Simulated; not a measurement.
Runs of the program on BN. The structure is hexagonal, space group P6_3mc (No. 186). The conventional cell has a = 2.554 Å, b = 2.554 Å, c = 4.227 Å, α = 90.00°, β = 90.00°, γ = 120.00°. Around N (site symmetry 3m) lie 4 B at 1.57 to 1.58 Å. B (site symmetry 3m) is surrounded by 4 N at 1.57 to 1.58 Å. Measurements of this composition are mostly on another form, of space group No. 194.

| level | cutoff (eV) | gap on the mesh (eV) | pressure (GPa) | largest force (eV/Å) |
| --- | --- | --- | --- | --- |
| LDA | 411 | 4.98 | -13.6 | 0.02 |
| PBE | 409 | 5.20 | 0.0 | 0.02 |
| r2SCAN | 409 | 5.74 | (b) | 0.02 |
| PBEsol | 409 | 4.98 | (a) | 0.01 |

Alike in all rows: task band structure; potentials or basis all-electron LAPW, scalar-relativistic; no spin polarisation; cell as given; k mesh 12 × 12 × 6; smearing fermi-dirac 0.05 eV; basis error allowed 0.002 eV/atom.

Fill in the values left out.

(a) -5.9; (b) -4.7.

Wall times with 4 atoms in the input: LDA band structure, 14 s; PBE band structure, 14 s; PBEsol band structure, 14 s; r2SCAN band structure, 15 s. They ran on 2 threads of Arm Neoverse V1. Each time covers all that its run computed. The hosts were shared with other jobs. The program was a development build.
